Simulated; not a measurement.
Runs of the program on AgAu. Symmetry: P-6m2, No. 187, hexagonal system. Conventional cell: a = 2.935 Å, b = 2.935 Å, c = 4.697 Å, α = 90.00°, β = 90.00°, γ = 120.00°. Au (site symmetry -6m2) is surrounded by 6 Ag at 2.90 Å and 6 Au at 2.94 Å. Ag (site symmetry -6m2) is surrounded by 6 Au at 2.90 Å and 6 Ag at 2.94 Å. The cell comes from a database or a generator and needn't be the stable form of this composition.

| task | level | k mesh | cutoff (eV) | pressure (GPa) |
| --- | --- | --- | --- | --- |
| single point | PBEsol | 10 × 10 × 6 | 242 | -4.9 |
| band structure | r2SCAN | 10 × 10 × 6 | 242 | (a) |
| band structure | LDA | 10 × 10 × 6 | 242 | -9.3 |
| band structure | PBEsol | 8 × 8 × 4 | 242 | -4.7 |

Alike in all rows: potentials or basis all-electron LAPW, scalar-relativistic; no spin polarisation; cell as given; smearing fermi-dirac 0.05 eV; basis error allowed 0.001 eV/atom.

Task: Estimate the missing entries.

Result: (a) -0.3.

Caveats: the k mesh is thin for a metal, which can move the energy by tens of meV per atom (some runs).

Not every run made on this cell is shown here.

Wall times with 2 atoms in the input: PBEsol single point, 32 s; LDA band structure, 45 s; r2SCAN band structure, 51 s; PBEsol band structure, 63 s. They ran on one thread of Arm Neoverse V2 or Intel Xeon at 2.5 GHz (Skylake/Cascade Lake). Each time covers all that its run computed. The hosts were shared, so the times are rough. The program was a development build.
